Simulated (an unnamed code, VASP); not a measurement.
Li2Se: VASP beside the unnamed code

INCAR

```
SYSTEM = Li2Se
ALGO = Normal
EDIFF = 1E-6
EDIFFG = -0.005
ENCUT = 600
GGA = PE
IBRION = 2
ISIF = 3
ISMEAR = -1
LASPH = .TRUE.
LCHARG = .FALSE.
LREAL = .FALSE.
LWAVE = .FALSE.
NELM = 100
NSW = 40
PREC = Accurate
SIGMA = 0.05
```

The input KPOINTS:

```
k-points
0
G
  8 8 8
  0 0 0
```

The input POSCAR:

```
Li2Se
1.0
    0.0000000000      3.0025000000      3.0025000000
    3.0025000000      0.0000000000      3.0025000000
    3.0025000000      3.0025000000      0.0000000000
Se Li
1 2
Direct
    0.0000000000      0.0000000000      0.0000000000
    0.7500000000      0.7500000000      0.7500000000
    0.2500000000      0.2500000000      0.2500000000
```

Contents of input.yaml:

```yaml
crystal:
  lattice:
    - [0.0, 3.0025, 3.0025]
    - [3.0025, 0.0, 3.0025]
    - [3.0025, 3.0025, 0.0]
  atoms:
    - { symbol: Se, position: [0.0, 0.0, 0.0] }
    - { symbol: Li, position: [0.75, 0.75, 0.75] }
    - { symbol: Li, position: [0.25, 0.25, 0.25] }
hamiltonian:
  xc: pbe
  pseudopotentials: { kind: paw }
kpoints:
  mp_grid: { grid: [8, 8, 8] }
scf:
  occupations: { method: fermi_dirac, width: 0.05 }
output:
  forces: true
  stress: true
  eigenvalues: true
  write_density: true
  write_potential: true
  elf: true
  volumetric_format: npy
relax:
  f_tol: 0.01
  max_steps: 40
  cell: { stress_tol: 0.05 }
```

Alike in both runs: task relaxation of cell and atoms; functional PBE; k mesh 8 × 8 × 8; occupations fermi-dirac, width 0.05 eV; no spin polarisation.

```csv
,VASP,unnamed code
version,VASP 6.6.1,unnamed code
potentials or method,"VASP PAW PBE potentials, release 64 (Se, Li_sv)",unnamed-code PAW
plane-wave cutoff (eV),600,420
valence electrons in the cell,12,22
```

The unnamed code gave:

| Quantity | Value |
| --- | --- |
| gap on the k mesh at the Fermi level, each at its own relaxed structure (eV) | 2.98 |
| relaxed volume (Å³/atom) | 18.05 |
| relaxed cell length with the largest relative difference (Å) | 4.246 |

Q: What did VASP give for the same quantities?

A: gap on the k mesh at the Fermi level, each at its own relaxed structure (eV): 2.97; relaxed volume (Å³/atom): 18.05; relaxed cell length with the largest relative difference (Å): 4.246.

The two sets of potentials don't hold the same shells in valence.

Caveats: the cutoff is under 1.25 times the usual one of these potentials, so pressure, stress and relaxed cells hold a basis-set (Pulay) error (VASP); the relaxation stopped at its first step, so nothing moved (VASP); the plane-wave basis is chosen anew once the cell has moved, so the energies of steps on either side of that aren't comparable (unnamed code). A k mesh can miss the band edges.

How long it took:

|  | VASP | unnamed code |
| --- | --- | --- |
| wall time | not given | 1.8 s |
| run on | 1 core | 2 threads |
| processor | Intel Xeon 6975P-C (Granite Rapids) | Arm Neoverse V2 |
| launch command | `mpirun -np 1 vasp_std > vasp.out` | `dft run input.yaml --threads 2 --pin off --max-ram 5632MiB --backend cpu --events-out ev --progress --plain --runs-dir out` |

Each time is that of a single run on a host shared with other jobs, which can slow it. The unnamed code's time covers its whole relaxation, of 2 steps. The unnamed code was a development build. These times show the scale of the cost.
